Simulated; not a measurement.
ZnNi3C:

```
Zn Ni C
1.0
     3.76625    0.00000    0.00000
     0.00000    3.76625    0.00000
     0.00000    0.00000    3.76625
Zn Ni C
1 3 1
Cartesian
  0.0000 0.0000 0.0000
  1.8831 0.0000 1.8831
  1.8831 1.8831 0.0000
  0.0000 1.8831 1.8831
  1.8831 1.8831 1.8831
```

The cell comes from a database or a generator and needn't be the stable form of this composition.

| Property | Result |
| --- | --- |
| Program | unnamed code |
| Task | single point |
| Functional | PBE |
| Potentials or basis | built-in PAW |
| Cutoff | 420 eV (not typed: the program's choice for these potentials) |
| k mesh | 7 × 7 × 7 |
| Occupations | fermi-dirac, width 0.05 eV |
| Spin | collinear spin, ferromagnetic start |
| Starting moments | [0.0, 1.0, 1.0, 1.0, 0.0] μB |

On this cell: pressure 0.8 GPa; largest force zero by symmetry; net moment 0.00 μB per cell; band gap on the k mesh none (metal or under the smearing width).

The same run follows on a disturbed copy (atoms moved at random, drawn with an rms of 0.05 Å):

```
Zn Ni C
1.0
     3.76625    0.00000    0.00000
     0.00000    3.76625    0.00000
     0.00000    0.00000    3.76625
Zn Ni C
1 3 1
Direct
  0.99694 0.00701 0.00366
  0.51085 0.01204 0.51420
  0.51767 0.49986 0.99403
  0.00749 0.49452 0.52392
  0.50072 0.51066 0.49404
```

**Question.** What changes?

**Answer.** The energy (extrapolated to zero smearing) moves by +9.8 meV/atom; pressure 1.2 GPa; largest force 0.584 eV/Å; net moment 0.00 μB per cell; band gap on the k mesh none (metal or under the smearing width).

Forces on the atoms (eV/Å):
```
Zn   0.250 -0.134  0.193
Ni  -0.094 -0.369 -0.221
Ni  -0.235  0.146  0.514
Ni  -0.179  0.238 -0.401
C    0.258  0.119 -0.084
```

Stress tensor (GPa, compression positive):
```
 1.21  0.00 -0.24
 0.00  1.10  0.06
-0.24  0.06  1.40
```

Caveats: the starting moments weren't kept.

Of two timed runs behind this (PBE single point; inputs of 5 atoms), the shorter took 7.9 s of wall time and the longer 2.2 min, on 2 threads of Intel Xeon at 2.7 GHz. Launch command: `dft run input.yaml --threads 2 --pin off --max-ram 5120MiB --backend cpu --events-out ev --progress --plain --runs-dir out`. The hosts were shared, and the program was a development build.
